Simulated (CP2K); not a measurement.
## AgI: one setting at a time in CP2K

Simulated with CP2K 2026.2. This is a test of settings. The cell began as a database structure and was relaxed with r2SCAN+rVV10 in plane waves (unnamed code). All runs are without spin polarisation.

Space group P4/nmm (No. 129), tetragonal; conventional cell a = 4.395 Å, c = 6.431 Å, 31.06 Å³ an atom. Ag is surrounded by 4 I at 2.89 Å; I is surrounded by 4 Ag at 2.89 Å.

The base run uses PBE in the SZV-MOLOPT-SR basis.

```
&GLOBAL
 PROJECT run
 RUN_TYPE ENERGY_FORCE
 PRINT_LEVEL LOW
&END GLOBAL
&FORCE_EVAL
 METHOD QS
 STRESS_TENSOR ANALYTICAL
 &DFT
  BASIS_SET_FILE_NAME BASIS_MOLOPT
  POTENTIAL_FILE_NAME GTH_POTENTIALS
  &QS
   EXTRAPOLATION USE_GUESS
  &END QS
  &MGRID
   CUTOFF 350
   REL_CUTOFF 50
  &END MGRID
  &XC
   &XC_FUNCTIONAL PBE
   &END XC_FUNCTIONAL
  &END XC
  &KPOINTS
   SCHEME MONKHORST-PACK 5 5 3
   SYMMETRY F
   FULL_GRID F
  &END KPOINTS
  &SCF
   ADDED_MOS 10
   EPS_SCF 1e-6
   MAX_SCF 80
   &DIAGONALIZATION
   &END DIAGONALIZATION
   &MIXING
    METHOD BROYDEN_MIXING
    ALPHA 0.3
   &END MIXING
   &SMEAR
    METHOD FERMI_DIRAC
    ELECTRONIC_TEMPERATURE [K] 232
   &END SMEAR
   &PRINT
    &ITERATION_INFO
    &END ITERATION_INFO
   &END PRINT
  &END SCF
  &PRINT
   &BAND_STRUCTURE
    FILE_NAME bands.bs
    ADDED_MOS 6
    &KPOINT_SET
     UNITS B_VECTOR
     SPECIAL_POINT 0.00000000 0.00000000 0.00000000
     NPOINTS 0
    &END KPOINT_SET
    &KPOINT_SET
     UNITS B_VECTOR
     SPECIAL_POINT 0.00000000 0.50000000 0.00000000
     NPOINTS 0
    &END KPOINT_SET
    &KPOINT_SET
     UNITS B_VECTOR
     SPECIAL_POINT 0.50000000 0.50000000 0.00000000
     NPOINTS 0
    &END KPOINT_SET
    &KPOINT_SET
     UNITS B_VECTOR
     SPECIAL_POINT 0.00000000 0.00000000 0.50000000
     NPOINTS 0
    &END KPOINT_SET
    &KPOINT_SET
     UNITS B_VECTOR
     SPECIAL_POINT 0.00000000 0.50000000 0.50000000
     NPOINTS 0
    &END KPOINT_SET
    &KPOINT_SET
     UNITS B_VECTOR
     SPECIAL_POINT 0.50000000 0.50000000 0.50000000
     NPOINTS 0
    &END KPOINT_SET
   &END BAND_STRUCTURE
  &END PRINT
 &END DFT
 &SUBSYS
  &CELL
   A 4.39532797 0.00000000 0.00000000
   B 0.00000000 4.39532797 0.00000000
   C 0.00000000 0.00000000 6.43139304
  &END CELL
  &COORD
   SCALED
   Ag -0.00000000 0.00000000 -0.00000000
   Ag 0.50000000 0.50000000 -0.00000000
   I 0.00000000 0.50000000 0.70861980
   I 0.50000000 0.00000000 0.29138020
  &END COORD
  &KIND Ag
   BASIS_SET SZV-MOLOPT-SR-GTH
   POTENTIAL GTH-PBE
  &END KIND
  &KIND I
   BASIS_SET SZV-MOLOPT-SR-GTH
   POTENTIAL GTH-PBE
  &END KIND
 &END SUBSYS
 &PRINT
  &STRESS_TENSOR
  &END STRESS_TENSOR
  &FORCES
  &END FORCES
 &END PRINT
&END FORCE_EVAL
```

Command: `cp2k.psmp -i run.inp`. It took 5.3 s on 2 threads of Arm Neoverse N1 (shared host), peak memory 0.27 GiB.

It converged with a gap of 1.63 eV and a pressure of 7.12 GPa (positive in compression). Pressures on CP2K's grid carry noise of some tenths of a GPa.

Each further run moved one setting: XC_FUNCTIONAL (functional, with the PBE potentials kept); ALPHA (mixing weight); ELECTRONIC_TEMPERATURE (smearing temperature in K); KPOINTS (Monkhorst-Pack mesh); EPS_SCF (SCF threshold). Changes are from the base run, which isn't itself converged in every setting; energies of another Hamiltonian, functional, basis or charge aren't compared, and those at a high electronic temperature are mostly its entropy term. CP2K's gap is over the listed points.

```json
{"setting": "XC_FUNCTIONAL = BLYP", "how it ended": "converged", "gap change (eV)": "0.07", "energy change (meV/atom)": "–", "pressure change (GPa)": "2.98", "time (s)": "5.1"}
{"setting": "ALPHA = 0.6", "how it ended": "converged", "gap change (eV)": "0.00", "energy change (meV/atom)": "0.0", "pressure change (GPa)": "0.00", "time (s)": "5.3"}
{"setting": "ELECTRONIC_TEMPERATURE = 1000", "how it ended": "converged", "gap change (eV)": "0.00", "energy change (meV/atom)": "0.0", "pressure change (GPa)": "0.00", "time (s)": "5.3"}
{"setting": "KPOINTS = 3x3x3", "how it ended": "converged", "gap change (eV)": "-0.01", "energy change (meV/atom)": "14.6", "pressure change (GPa)": "0.20", "time (s)": "4.8"}
{"setting": "KPOINTS = 2x2x2", "how it ended": "converged", "gap change (eV)": "0.03", "energy change (meV/atom)": "-87.7", "pressure change (GPa)": "-0.76", "time (s)": "5.2"}
{"setting": "EPS_SCF = 1e-2 (poor on purpose)", "how it ended": "converged", "gap change (eV)": "0.00", "energy change (meV/atom)": "0.0", "pressure change (GPa)": "-0.01", "time (s)": "3.1"}
```

ALPHA = 0.6 changes nothing that matters here. ELECTRONIC_TEMPERATURE = 1000 changes nothing that matters here. EPS_SCF = 1e-2 changes nothing that matters here.

Spin-orbit coupling is left out, which matters wherever the heavy atoms make up the band edges.
